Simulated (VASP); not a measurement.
## MgH2SO5: single point with LDA

MgH2SO5:

```
Mg H S O
1.0
     0.10880    3.88824    6.90590
     0.10880   -3.88824    6.90590
     7.02882    0.00000    0.00000
Mg H S O
4 8 4 20
Direct
  0.22121 0.79173 0.23553
  0.01762 0.50193 0.97183
  0.75027 0.24285 0.75517
  0.50225 0.02398 0.53611
  0.18809 0.00664 0.53067
  0.10860 0.16852 0.36729
  0.34265 0.45736 0.02835
  0.24621 0.45500 0.24734
  0.64224 0.62920 0.96923
  0.73398 0.61068 0.77155
  0.86491 0.94166 0.55697
  0.78750 0.90359 0.76229
  0.69913 0.54091 0.37752
  0.79343 0.94766 0.10538
  0.21577 0.03682 0.87982
  0.29513 0.45669 0.61928
  0.75540 0.34290 0.48233
  0.87225 0.47937 0.25713
  0.77917 0.11925 0.01385
  0.62613 0.98016 0.23236
  0.14371 0.19636 0.02285
  0.04603 0.07314 0.74918
  0.38944 0.29012 0.47581
  0.43528 0.39321 0.78472
  0.23997 0.02376 0.38961
  0.22967 0.52209 0.12036
  0.26695 0.84840 0.97896
  0.38948 0.98965 0.77497
  0.25381 0.63326 0.52361
  0.10382 0.51359 0.72197
  0.66231 0.71403 0.49047
  0.52063 0.61905 0.25387
  0.82918 0.78397 0.96696
  0.95686 0.87557 0.24542
  0.75395 0.52470 0.89038
  0.75745 0.01057 0.64864
```

```
Program             : VASP 6.6.1
Task                : single point
Functional          : LDA
Potentials or basis : VASP PAW LDA potentials, release 64 (Mg, H, S, O)
Cutoff              : 520 eV
k mesh              : 1 × 1 × 1
Occupations         : fermi-dirac, width 0.05 eV
Spin                : no spin polarisation
```

- Pressure: -6.3 GPa
- Largest force: 5.354 eV/Å
- Band gap on the k mesh: 4.29 eV, direct

Forces in eV/Å, atoms in the order of the input:
```
Mg   0.588  1.750  0.992
Mg   1.531  0.365 -1.261
Mg   0.099 -0.929  0.843
Mg  -1.605  1.737 -1.013
H   -1.877  0.229  0.794
H   -0.239  2.637  0.012
H    0.204  0.417 -0.031
H   -0.757  0.700  0.424
H    0.309  0.751 -0.478
H    0.365  0.646 -0.871
H   -0.700  0.525  0.101
H   -0.822 -0.432  1.033
S   -1.166  0.687 -0.780
S    4.318 -0.306 -2.109
S    2.546 -1.099 -4.580
S    2.393 -0.185 -0.280
O    0.149 -2.720  1.463
O   -0.367  0.434  0.745
O   -0.756 -0.575 -0.631
O   -1.947 -0.061  1.149
O   -1.768  0.462  0.478
O   -0.140  0.821  2.285
O    1.032 -2.629  0.009
O   -0.924  0.573  0.542
O    2.584 -3.286 -1.411
O    0.399 -0.436 -0.375
O   -0.212 -0.693  0.853
O   -1.552  0.423  2.219
O   -1.199 -0.649  1.391
O   -1.894  1.628 -0.428
O    1.786  0.549 -0.623
O    0.688  1.147 -0.183
O   -0.056 -1.674  2.231
O   -0.507 -0.296 -0.419
O   -1.794 -1.220  0.253
O    1.289  0.708 -2.347
```

Stress tensor (GPa, compression positive):
```
-8.01  0.20  0.47
 0.20 -6.68  1.63
 0.47  1.63 -4.12
```

Levels at points of the mesh, in eV from the valence-band top:
| k point | band 77 | band 78 | band 79 | band 80 | band 81 | band 82 | band 83 | band 84 |
| --- | --- | --- | --- | --- | --- | --- | --- | --- |
| (0.00, 0.00, 0.00) | -0.39 | -0.24 | -0.12 | 0.00 | 4.29 | 6.40 | 6.49 | 6.83 |

Wall time 2.3 min on 1 thread of AMD EPYC 7R43 64-Core Processor (Zen 3), with other jobs on the host, peak memory 0.29 GiB.

Caveat: the k mesh is coarse (spacing up to 0.93 Å⁻¹), so the values aren't converged; an odd mesh through Γ misses points on the zone boundary, where band edges often lie; forces of over 1 eV/Å show positions far from the minimum, so gaps and moduli don't describe the material at rest.
